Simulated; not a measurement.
## LaHg, one cell by several methods

```xyz
2
Lattice="3.8370 0.0000 0.0000 0.0000 3.8370 0.0000 0.0000 0.0000 3.8370" Properties=species:S:1:pos:R:3 pbc="T T T"
La    1.9185    1.9185    1.9185
Hg    0.0000    0.0000    0.0000
```

Atoms are numbered in the order listed.

The cell is COD entry 1523850, as deposited and not checked against the literature; nothing was relaxed.

Spin–orbit coupling is left out, though it moves levels of the heavy atoms by tenths of an eV or more.

Levels of theory: DFT, PBEsol, PAW with the program's default frozen-core files, scalar-relativistic; DFT, PBEsol, all-electron LAPW, scalar-relativistic.

For PAW: a Γ-centred 11×11×11 k mesh, Fermi–Dirac smearing of 0.08 eV, cutoff 420 eV, no spin polarisation; the PAW files were made with PBE, and the program remakes their frozen cores for this functional. LAPW targets a basis error of 1 meV/atom. The runs share mesh, smearing and spin set-up. Plane-wave (PAW) pressures include the program's estimate of the Pulay term.

Stress and pressure are positive in compression.

Levels count from the Fermi level.

```
                      quantity     PAW    LAPW
                pressure (GPa)    0.07    0.09
highest filled level at M (eV)  -4.843  -4.843
  lowest empty level at M (eV)   0.237   0.240
highest filled level at R (eV)  -2.205  -2.205
  lowest empty level at R (eV)   1.611       ?
highest filled level at X (eV)  -0.204  -0.206
  lowest empty level at X (eV)   0.899   0.898
```

(1) What belongs in the row "lowest empty level at R (eV)", column "LAPW"?

## Answers

(1) 1.630.

Timing: of two timed runs behind this (inputs of 2 atoms), the shorter needed 4.2 s of wall time and the longer 11 s, on one thread of Intel Xeon 6975P-C (Granite Rapids). Launch command: `dft run input.yaml --threads 1 --pin off --max-ram 2048MiB --backend cpu --events-out ev --progress --plain --runs-dir out`. The hosts were shared with other jobs. The program was a development build.
